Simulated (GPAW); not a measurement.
Rh:

```
Rh
1.0
     0.00000    1.89785    1.89785
     1.89785    0.00000    1.89785
     1.89785    1.89785    0.00000
Rh
1
Direct
  0.00000 0.00000 0.00000
```

| Item | Value |
| --- | --- |
| Program | GPAW 26.7.0 |
| Task | relaxation of cell and atoms |
| Functional | PBEsol |
| Dispersion | D3(BJ) |
| Potentials or basis | PAW data sets generated in the run's folder for this functional |
| Cutoff | 600 eV |
| Basis | pw |
| k mesh | 12 × 12 × 12 |
| Occupations | fermi-dirac, width 0.05 eV |
| Spin | no spin polarisation |

At the start: pressure -8.7 GPa; volume 13.67 Å³/atom.

Question: How do energy, volume and symmetry change on relaxing?

Answer: Over 3 steps the energy falls by 11.3 meV/atom and the volume is 13.27 Å³/atom (-2.9 %); space group Fm-3m (No. 225, to 0.05 Å).

Step by step:
| step | energy change (eV) | largest force (eV/Å) | pressure (GPa) | volume (Å³) |
| --- | --- | --- | --- | --- |
| 1 | 0.0000 | 0.0000 | -8.67 | 13.67 |
| 2 | -0.0113 | 0.0000 | 0.62 | 13.24 |
| 3 | -0.0113 | 0.0000 | -0.03 | 13.27 |

Final structure:
```
Rh
1.0
     0.00000    1.87919    1.87919
     1.87919    0.00000    1.87919
     1.87919    1.87919    0.00000
Rh
1
Direct
  0.00000 0.00000 0.00000
```

Caveat: the real-space grid changes only in steps as the cell moves; pairwise dispersion overbinds metals, which lowers pressure and volume.

Cost: the PBEsol+D3(BJ) cell relaxation behind this took 22 s of wall time on one thread of Intel Xeon Platinum 8488C (Sapphire Rapids). The host was shared, so the time is rough.
